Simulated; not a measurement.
## Bi2Se3 (Paraguanajuatite): the effect of functional

Bi2Se3 (Paraguanajuatite):

```
Bi Se
1.0
     2.07150    1.19598    9.54533
    -2.07150    1.19598    9.54533
     0.00000   -2.39196    9.54533
Bi Se
2 3
Direct
  0.59920 0.59920 0.59920
  0.40080 0.40080 0.40080
  0.78830 0.78830 0.78830
  0.21170 0.21170 0.21170
  0.00000 0.00000 0.00000
```

Alike in all runs:

* Program: an electronic-structure code
* Task: band structure
* Potentials or basis: all-electron LAPW, scalar-relativistic
* Basis error allowed: 0.002 eV/atom
* k mesh: 8 × 8 × 8
* Occupations: fermi-dirac, width 0.05 eV
* Spin: no spin polarisation

```tsv
functional	cutoff	gap on the mesh (eV)	pressure (GPa)	largest force (eV/Å)
PBEsol	207 eV (chosen from the basis error)	0.14	-0.3	0.15
LDA	208 eV (chosen from the basis error)	0.10	-1.8	0.12
r2SCAN	207 eV (chosen from the basis error)	?	?	?
```

Q: What does the run with functional r2SCAN give?

A: gap on the mesh 0.49 eV; pressure 1.4 GPa; largest force 0.08 eV/Å.

Caveats: spin-orbit coupling is left out, which as a rule narrows the gap of such compounds by several tenths of an eV.

Runs at the PBE level aren't shown here.

Wall-clock times with 5 atoms in the input: r2SCAN band structure, 50 s; PBEsol band structure, 55 s; LDA band structure, 67 s. They ran on 4 threads of Arm Neoverse V1. This isn't a like-for-like benchmark. The hosts were shared, so the times are rough. The program was a development build.
